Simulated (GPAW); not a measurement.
# Nb3Sn (Pm-3n) in GPAW: further runs, part 2 of 2

GPAW 26.7.0.

## (5) Relaxation of cell and atoms, PBEsol, target pressure 30 GPa, at which the enthalpy is minimised

run.py

```python
from ase import Atoms
from ase.filters import FrechetCellFilter
from ase.io import write
from ase.optimize import BFGS
from ase.units import GPa
from gpaw import GPAW, PW, setup_paths

setup_paths.insert(0, '.')

atoms = Atoms(['Sn', 'Sn', 'Nb', 'Nb', 'Nb', 'Nb', 'Nb', 'Nb'],
              cell=[[5.2821, 0.0, 0.0],
                    [0.0, 5.2821, 0.0],
                    [0.0, 0.0, 5.2821]],
              scaled_positions=[[0.5, 0.5, 0.5],
                                [0.0, 0.0, 0.0],
                                [0.0, 0.5, 0.25],
                                [0.0, 0.5, 0.75],
                                [0.5, 0.25, 0.0],
                                [0.75, 0.0, 0.5],
                                [0.5, 0.75, 0.0],
                                [0.25, 0.0, 0.5]],
              pbc=True)

calc = GPAW(mode=PW(600),
            xc='PBEsol',
            kpts={'size': (4, 4, 4), 'gamma': True},
            occupations={'name': 'fermi-dirac', 'width': 0.05},
            nbands=88,
            convergence={'density': 1e-05, 'forces': 0.0001},
            maxiter=150,
            txt='gpaw.txt')
atoms.calc = calc
opt = BFGS(FrechetCellFilter(atoms, scalar_pressure=30 * GPa), trajectory='relax.traj', logfile='-')
done = opt.run(fmax=0.02, steps=60)
calc.write('gs.gpw')
write('result.traj', atoms)
print('Converged:', done)
print('Cell:', atoms.cell.cellpar().round(4))
print('Volume:', round(atoms.get_volume(), 4))
print(atoms.get_scaled_positions().round(5))
```

Potentials or basis: PAW data sets generated in the run's folder for this functional, pw.

Run with:

```console
> gpaw-setup -f PBEsol Nb Sn
> OMP_NUM_THREADS=1 python run.py
```

gpaw.txt:

```text
__  _  _
 | _ |_)|_||  |
 |__||  | ||/\| - 26.7.0

Input parameters:
  mode=PW(ecut=600.0),
  convergence={'density': 1e-05, 'forces': 0.0001},
  kpts=MonkhorstPack(size=(4, 4, 4), gamma=True),
  maxiter=150,
  nbands=88,
  occupations=Occupations(name='fermi-dirac', width=0.05),
  xc=XC(name='PBEsol')

Diagonalizing LCAO Hamiltonian
Converting LCAO to pw mode
    .------------.
   /|            |
  / |            |
 *Nb|            |
 |  |            |
 |  |    Sn      |
 |NbNb-----Nb----.
 | /      Nb    /
 |/     Nb     /
 Sn-----------*

Atoms  # Å, Bohr magnetons
|   | symbol |        x |        y |        z |    initial magnetic moments |
|---|--------|----------|----------|----------|-----------------------------|
| 0 |     Sn | 2.641050 | 2.641050 | 2.641050 | ( 0.0000,  0.0000,  0.0000) |
| 1 |     Sn | 0.000000 | 0.000000 | 0.000000 | ( 0.0000,  0.0000,  0.0000) |
| 2 |     Nb | 0.000000 | 2.641050 | 1.320525 | ( 0.0000,  0.0000,  0.0000) |
| 3 |     Nb | 0.000000 | 2.641050 | 3.961575 | ( 0.0000,  0.0000,  0.0000) |
| 4 |     Nb | 2.641050 | 1.320525 | 0.000000 | ( 0.0000,  0.0000,  0.0000) |
| 5 |     Nb | 3.961575 | 0.000000 | 2.641050 | ( 0.0000,  0.0000,  0.0000) |
| 6 |     Nb | 2.641050 | 3.961575 | 0.000000 | ( 0.0000,  0.0000,  0.0000) |
| 7 |     Nb | 1.320525 | 0.000000 | 2.641050 | ( 0.0000,  0.0000,  0.0000) |
[... 239 lines left out ...]
Forces  # eV/Ang
|        x |        y |        z |
|----------|----------|----------|
|  0.00000 |  0.00000 |  0.00000 |  # Sn   0
|  0.00000 |  0.00000 |  0.00000 |  # Sn   1
|  0.00000 |  0.00000 | -0.00000 |  # Nb   2
|  0.00000 |  0.00000 |  0.00000 |  # Nb   3
|  0.00000 | -0.00000 |  0.00000 |  # Nb   4
|  0.00000 |  0.00000 |  0.00000 |  # Nb   5
|  0.00000 |  0.00000 |  0.00000 |  # Nb   6
| -0.00000 |  0.00000 |  0.00000 |  # Nb   7

Interpolating wave functions to new cell
    .------------.
   /|            |
  / |            |
 * Nb            |
 |  |            |
 |  |    Sn      |
 | NNb-----Nb----.
 | /      Nb    /
 |/     Nb     /
 Sn-----------*

Atoms  # Å, Bohr magnetons
|   | symbol |        x |        y |        z |    initial magnetic moments |
|---|--------|----------|----------|----------|-----------------------------|
| 0 |     Sn | 2.623019 | 2.623019 | 2.623019 | ( 0.0000,  0.0000,  0.0000) |
| 1 |     Sn | 0.000000 | 0.000000 | 0.000000 | ( 0.0000,  0.0000,  0.0000) |
| 2 |     Nb | 0.000000 | 2.623019 | 1.311509 | ( 0.0000,  0.0000,  0.0000) |
| 3 |     Nb | 0.000000 | 2.623019 | 3.934528 | ( 0.0000,  0.0000,  0.0000) |
| 4 |     Nb | 2.623019 | 1.311509 | 0.000000 | ( 0.0000,  0.0000,  0.0000) |
| 5 |     Nb | 3.934528 | 0.000000 | 2.623019 | ( 0.0000,  0.0000,  0.0000) |
| 6 |     Nb | 2.623019 | 3.934528 | 0.000000 | ( 0.0000,  0.0000,  0.0000) |
| 7 |     Nb | 1.311509 | 0.000000 | 2.623019 | ( 0.0000,  0.0000,  0.0000) |
[... 171 lines left out ...]
SCF iterations
|iter     | |      energy | eigst |  dens |force |
|---------|-|-------------|-------|-------|------|
|iter:   1| |  -77.354922 | -1.24 |       |      |
|iter:   2| |  -77.338638 | -3.07 | -1.99 |      |
|iter:   3| |  -77.267095 | -2.79 | -2.03 |      |
|iter:   4| |  -77.268491 | -4.06 | -2.91 |      |
|iter:   5| |  -77.269330c| -4.87 | -3.34 |      |
|iter:   6| |  -77.269325c| -6.53 | -4.15 |      |
|iter:   7| |  -77.269326c| -7.42c| -4.76 |      |
|iter:   8| |  -77.269326c| -7.89c| -5.04c|      |
|iter:   9| |  -77.269326c| -8.28c| -5.59c|-3.09 |
|iter:  10| |  -77.269326c| -8.80c| -5.84c|-3.47 |
|iter:  11| |  -77.269326c| -9.16c| -6.65c|-5.46c|

Converged in 11 steps
Energy contributions relative to reference atoms: (reference = -958963.478680)
[... 67 lines left out ...]
         NNb    Nb
                Nb
              Nb
       Sn

Atoms  # Å, Bohr magnetons
|   | symbol |        x |         y |         z |    initial magnetic moments |
|---|--------|----------|-----------|-----------|-----------------------------|
| 0 |     Sn | 2.558256 |  2.558256 |  2.558256 | ( 0.0000,  0.0000,  0.0000) |
| 1 |     Sn | 0.000000 | -0.000000 | -0.000000 | ( 0.0000,  0.0000,  0.0000) |
| 2 |     Nb | 0.000000 |  2.558256 |  1.279127 | ( 0.0000,  0.0000,  0.0000) |
| 3 |     Nb | 0.000000 |  2.558256 |  3.837385 | ( 0.0000,  0.0000,  0.0000) |
| 4 |     Nb | 2.558256 |  1.279127 | -0.000000 | ( 0.0000,  0.0000,  0.0000) |
| 5 |     Nb | 3.837385 |  0.000000 |  2.558256 | ( 0.0000,  0.0000,  0.0000) |
| 6 |     Nb | 2.558256 |  3.837385 | -0.000000 | ( 0.0000,  0.0000,  0.0000) |
| 7 |     Nb | 1.279127 |  0.000000 |  2.558256 | ( 0.0000,  0.0000,  0.0000) |
[... 256 lines left out ...]
         NNb    Nb
                Nb
              Nb
       Sn

Atoms  # Å, Bohr magnetons
|   | symbol |         x |         y |         z |    initial magnetic moments |
|---|--------|-----------|-----------|-----------|-----------------------------|
| 0 |     Sn |  2.506075 |  2.506075 |  2.506075 | ( 0.0000,  0.0000,  0.0000) |
| 1 |     Sn | -0.000000 | -0.000000 | -0.000000 | ( 0.0000,  0.0000,  0.0000) |
| 2 |     Nb |  0.000000 |  2.506075 |  1.253037 | ( 0.0000,  0.0000,  0.0000) |
| 3 |     Nb |  0.000000 |  2.506075 |  3.759114 | ( 0.0000,  0.0000,  0.0000) |
| 4 |     Nb |  2.506075 |  1.253037 | -0.000000 | ( 0.0000,  0.0000,  0.0000) |
| 5 |     Nb |  3.759114 | -0.000000 |  2.506075 | ( 0.0000,  0.0000,  0.0000) |
| 6 |     Nb |  2.506075 |  3.759114 | -0.000000 | ( 0.0000,  0.0000,  0.0000) |
| 7 |     Nb |  1.253037 | -0.000000 |  2.506075 | ( 0.0000,  0.0000,  0.0000) |

Unit cell  # Å
| periodic |        x |         y |         z |  lengths |    angles |
|----------|----------|-----------|-----------|----------|-----------|
|      yes | 5.012151 | -0.000000 | -0.000000 | 5.012151 | 90.000000 |
|      yes | 0.000000 |  5.012151 | -0.000000 | 5.012151 | 90.000000 |
|      yes | 0.000000 |  0.000000 |  5.012151 | 5.012151 | 90.000000 |

Number of symmetries: 24
Symmetry operations  # r_c * U_cc + t_c -> r_c
|    | kind |            matrix            |
|----|------|------------------------------|
|  0 |  E   |  1, 0, 0,  0, 1, 0,  0, 0, 1 |
|  1 |  σ   |  1, 0, 0,  0, 1, 0,  0, 0,-1 |
|  2 |  σ   |  1, 0, 0,  0,-1, 0,  0, 0, 1 |
|  3 |  C2  |  1, 0, 0,  0,-1, 0,  0, 0,-1 |
|  4 |  C3  |  0, 1, 0,  0, 0, 1,  1, 0, 0 |
|  5 |  S6  |  0, 1, 0,  0, 0, 1, -1, 0, 0 |
|  6 |  S6  |  0, 1, 0,  0, 0,-1,  1, 0, 0 |
|  7 |  C3  |  0, 1, 0,  0, 0,-1, -1, 0, 0 |
|  8 |  C3  |  0, 0, 1,  1, 0, 0,  0, 1, 0 |
[... 234 lines left out ...]
         NNb    Nb
                Nb
              Nb
       Sn

Atoms  # Å, Bohr magnetons
|   | symbol |         x |        y |         z |    initial magnetic moments |
|---|--------|-----------|----------|-----------|-----------------------------|
| 0 |     Sn |  2.511107 | 2.511107 |  2.511107 | ( 0.0000,  0.0000,  0.0000) |
| 1 |     Sn | -0.000000 | 0.000000 | -0.000000 | ( 0.0000,  0.0000,  0.0000) |
| 2 |     Nb |  0.000000 | 2.511107 |  1.255552 | ( 0.0000,  0.0000,  0.0000) |
| 3 |     Nb |  0.000000 | 2.511107 |  3.766661 | ( 0.0000,  0.0000,  0.0000) |
| 4 |     Nb |  2.511107 | 1.255552 |  0.000000 | ( 0.0000,  0.0000,  0.0000) |
| 5 |     Nb |  3.766661 | 0.000000 |  2.511107 | ( 0.0000,  0.0000,  0.0000) |
| 6 |     Nb |  2.511107 | 3.766661 |  0.000000 | ( 0.0000,  0.0000,  0.0000) |
| 7 |     Nb |  1.255552 | 0.000000 |  2.511107 | ( 0.0000,  0.0000,  0.0000) |

Unit cell  # Å
| periodic |        x |         y |        z |  lengths |    angles |
|----------|----------|-----------|----------|----------|-----------|
|      yes | 5.022213 | -0.000000 | 0.000000 | 5.022213 | 90.000000 |
|      yes | 0.000000 |  5.022213 | 0.000000 | 5.022213 | 90.000000 |
|      yes | 0.000000 |  0.000000 | 5.022213 | 5.022213 | 90.000000 |

Number of symmetries: 24
Symmetry operations  # r_c * U_cc + t_c -> r_c
|    | kind |            matrix            |
|----|------|------------------------------|
|  0 |  E   |  1, 0, 0,  0, 1, 0,  0, 0, 1 |
|  1 |  σ   |  1, 0, 0,  0, 1, 0,  0, 0,-1 |
|  2 |  σ   |  1, 0, 0,  0,-1, 0,  0, 0, 1 |
|  3 |  C2  |  1, 0, 0,  0,-1, 0,  0, 0,-1 |
|  4 |  C3  |  0, 1, 0,  0, 0, 1,  1, 0, 0 |
|  5 |  S6  |  0, 1, 0,  0, 0, 1, -1, 0, 0 |
|  6 |  S6  |  0, 1, 0,  0, 0,-1,  1, 0, 0 |
|  7 |  C3  |  0, 1, 0,  0, 0,-1, -1, 0, 0 |
|  8 |  C3  |  0, 0, 1,  1, 0, 0,  0, 1, 0 |
[... 150 lines left out ...]
SCF iterations
|iter     | |      energy | eigst |  dens |force |
|---------|-|-------------|-------|-------|------|
|iter:   1| |  -75.788526 | -2.25 |       |      |
|iter:   2| |  -75.787419 | -4.10 | -2.56 |      |
|iter:   3| |  -75.782164c| -3.91 | -2.60 |      |
|iter:   4| |  -75.782307c| -5.29 | -3.52 |      |
|iter:   5| |  -75.782373c| -6.07 | -3.86 |      |
|iter:   6| |  -75.782382c| -6.35 | -4.22 |      |
|iter:   7| |  -75.782382c| -7.98c| -4.90 |      |
|iter:   8| |  -75.782382c| -8.47c| -5.55c|      |
|iter:   9| |  -75.782382c| -8.79c| -6.12c|-6.08c|

Converged in 9 steps
Energy contributions relative to reference atoms: (reference = -958963.478680)
[... 50 lines left out ...]
Forces  # eV/Ang
|        x |        y |        z |
|----------|----------|----------|
|  0.00000 | -0.00000 |  0.00000 |  # Sn   0
|  0.00000 |  0.00000 | -0.00000 |  # Sn   1
|  0.00000 |  0.00000 |  0.00001 |  # Nb   2
|  0.00000 | -0.00000 | -0.00001 |  # Nb   3
|  0.00000 |  0.00001 |  0.00000 |  # Nb   4
| -0.00001 |  0.00000 |  0.00000 |  # Nb   5
|  0.00000 | -0.00001 | -0.00000 |  # Nb   6
|  0.00001 |  0.00000 |  0.00000 |  # Nb   7

# Writing to gs.gpw (mode='')
```

It took 6.8 min on 1 thread of Intel Xeon Platinum 8259CL at 2.50GHz (Skylake/Cascade Lake), shared host; peak memory 0.46 GiB.

Results:

| Property | Result |
| --- | --- |
| Free energy | -75.8206 eV |
| Relaxed volume | 15.83 Å³/atom |
| Relaxed cell | a = 5.022 Å, b = 5.022 Å, c = 5.022 Å, α = 90.00°, β = 90.00°, γ = 90.00° |
| Space group after relaxing (to 0.05 Å) | Pm-3n (No. 223) |
| Energy change on relaxing (the enthalpy is what falls) | +181.9 meV/atom |
| Ionic steps | 5 |
| Pressure after relaxing | 29.9 GPa |
| Band gap on the k mesh | none (metal or under the smearing width) |

The path:
```csv
step,energy change (eV),largest force (eV/Å),pressure (GPa),volume (Å³)
1,0.0000,0.0000,-3.37,147.37
2,-0.0321,0.0000,0.09,144.38
3,0.4415,0.0000,15.43,133.94
4,1.6003,0.0000,31.67,125.91
5,1.4548,0.0000,29.92,126.67
```

Final structure:
```
CELL_PARAMETERS angstrom
5.02221 0.00000 0.00000
0.00000 5.02221 0.00000
0.00000 0.00000 5.02221
ATOMIC_POSITIONS crystal
Sn 0.50000 0.50000 0.50000
Sn 0.00000 0.00000 0.00000
Nb 0.00000 0.50000 0.25000
Nb 0.00000 0.50000 0.75000
Nb 0.50000 0.25000 0.00000
Nb 0.75000 0.00000 0.50000
Nb 0.50000 0.75000 0.00000
Nb 0.25000 0.00000 0.50000
```

Levels at points of the mesh, in eV from the Fermi level:
```csv
k point,band 49,band 50,band 51,band 52,band 53,band 54,band 55,band 56,band 57,band 58
"(0.00, 0.00, 0.00)",-1.87,-0.70,-0.70,-0.70,-0.12,-0.12,2.75,2.75,2.75,3.43
"(0.50, 0.00, 0.00)",-1.25,-1.25,-1.13,-1.13,-0.31,-0.31,1.89,1.89,2.47,2.47
"(0.50, 0.50, 0.00)",-0.04,-0.04,0.15,0.15,0.42,0.56,0.80,0.82,0.82,0.83
"(0.50, 0.50, 0.50)",-0.11,-0.11,-0.11,-0.11,0.26,0.26,0.26,0.26,0.26,0.26
```

Caveat: the real-space grid changes only in steps as the cell moves.

## (6) The runs side by side

```csv
cell,target pressure,gap on the mesh (eV),pressure (GPa)
relaxed to 5 GPa,5 GPa,none,5.0
relaxed to 10 GPa,10 GPa,none,9.9
relaxed to 20 GPa,20 GPa,none,20.0
relaxed to 30 GPa,30 GPa,none,29.9
```

Alike in all rows: task relaxation of cell and atoms; level PBEsol; potentials or basis PAW data sets generated in the run's folder for this functional, pw; no spin polarisation; k mesh 4 × 4 × 4; cutoff (eV) 600; smearing fermi-dirac 0.05 eV.

Caveats: the real-space grid changes only in steps as the cell moves.

Absolute energies hang on the potentials; compare differences alone.
